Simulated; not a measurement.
**LiHS: competing structures**

Theory: DFT PBEsol, scalar-relativistic, plane waves, PAW. Settings: cutoff 420 eV, Γ-centred meshes no coarser than 0.19 Å⁻¹ for metals and 0.3 Å⁻¹ for insulators (2π included), Gaussian smearing.

Temperature and zero-point effects are left out. Larger cells and other orderings weren't all tried, so the list isn't exhaustive. For metals, differences of a few meV/atom aren't resolved. No run is spin-polarised.

| # | started from | space group | atoms | V (Å³/atom) | ΔE (meV/atom) | gap on mesh (eV) |
| --- | --- | --- | --- | --- | --- | --- |
| 1 | database cell | Pmc2_1 (No. 26) | 12 | 15.2 | 0 | 3.27 |
| 2 | database cell | Ama2 (No. 40) | 6 | 15.2 | 0 | 3.23 |
| 3 | sites of a reported TiSiNi cell, changed | Pnma (No. 62) | 12 | 13.2 | 68 | 3.13 |
| 4 | sites of a reported HoGaNi cell, changed | Pnma (No. 62) | 12 | 11.8 | 170 | 1.51 |
| 5 | sites of a reported CrCoGe cell, changed | P6_3/mmc (No. 194) | 6 | 10.8 | 314 | 0.94 |
| 6 | sites of a reported LiBeP cell | P4/nmm (No. 129) | 6 | 10.6 | 482 | 0.00 |

The first two are tied within the noise. The first: Space group Pmc2_1 (No. 26), orthorhombic, a = 6.108 Å, b = 3.866 Å, c = 7.729 Å. Li has 4 S at 2.46–2.47 Å; H on Wyckoff site a (2 atoms of the primitive cell) is coordinated by 1 S at 1.36 Å; around H on Wyckoff site b (2 atoms of the primitive cell) lie 1 S at 1.36 Å; around S on Wyckoff site b (2 atoms of the primitive cell) lie 1 H at 1.36 Å; S on Wyckoff site a (2 atoms of the primitive cell) has 1 H at 1.36 Å. Its energy against the elements is -0.784 eV/atom. Formation energies are uncorrected and refer to the lowest elemental structures computed at the same level (H₂ as a molecule).

```
Li H S
1.0
     6.10782    0.00000    0.00000
     0.00000    3.86627    0.00000
     0.00000    0.00000    7.72942
Li H S
4 4 4
Direct
  0.25016 0.49860 0.74744
  0.74984 0.50140 0.24744
  0.74984 0.49860 0.74744
  0.25016 0.50140 0.24744
  0.00000 0.99838 0.43816
  0.00000 0.00162 0.93816
  0.50000 0.11300 0.99907
  0.50000 0.88700 0.49907
  0.50000 0.46500 0.99844
  0.50000 0.53500 0.49844
  0.00000 0.00193 0.26207
  0.00000 0.99807 0.76207
```

The second: Space group Ama2 (No. 40), orthorhombic, a = 6.104 Å, b = 5.515 Å, c = 5.425 Å. Li has 4 S at 2.46–2.47 Å; H is coordinated by 1 S at 1.36 Å; S has 1 H at 1.36 Å.

Cost: 12 of the runs behind this took 2.1 s to 17 min of wall time each (median 21 s), on 1 to 8 threads of Arm Neoverse V2 or Intel Xeon at 2.7 GHz (where recorded). Of these: PBEsol relaxation (2 atoms), 6.5 s on one thread; PBEsol cell relaxation (8 runs), 3.1 s to 17 min each on 1 to 2 threads. This isn't a like-for-like benchmark. Some hosts were shared, so the times are rough. The program was a development build.
